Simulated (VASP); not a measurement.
A run of VASP 6.6.1 is set up as follows.

Contents of INCAR:

```
SYSTEM = AgPt
PREC = Accurate
ENCUT = 520
EDIFF = 1E-6
ISMEAR = 0
SIGMA = 0.1
LREAL = .FALSE.
LASPH = .TRUE.
NELM = 100
ALGO = Fast
ISIF = 2
LWAVE = .FALSE.
LCHARG = .FALSE.
GGA = PE
NBANDS = 18
```

The input KPOINTS:

```
regular mesh
0
G
  18 18 18
  0 0 0
```

POSCAR

```
AgPt
1.0
    1.4071783887      0.8124348215      4.7883600115
   -1.4071783887      0.8124348215      4.7883600115
    0.0000000000     -1.6248696431      4.7883600115
Ag Pt
1 1
Direct
    0.0000000000      0.0000000000      0.0000000000
    0.5000000000      0.5000000000      0.5000000000
```

Potentials or basis: VASP PAW PBE potentials, release 64 (Ag, Pt).

Run with:

```sh
$ cat potpaw_PBE.64/Ag/POTCAR potpaw_PBE.64/Pt/POTCAR > POTCAR
$ mpirun -np 1 vasp_std > vasp.out
```

Task: Estimate the pressure.

Result: -0.3 GPa.

Task: What does it give for the band gap on the k mesh?

Result: None (metal or under the smearing width).

The run has no spin-orbit coupling, so splittings on Pt are missing.

The PBE single point behind this (2 atoms in its input) took 14 min (wall time) on one MPI rank of AMD EPYC 7R13 (Zen 3). The host was shared with other jobs, which can slow a run.
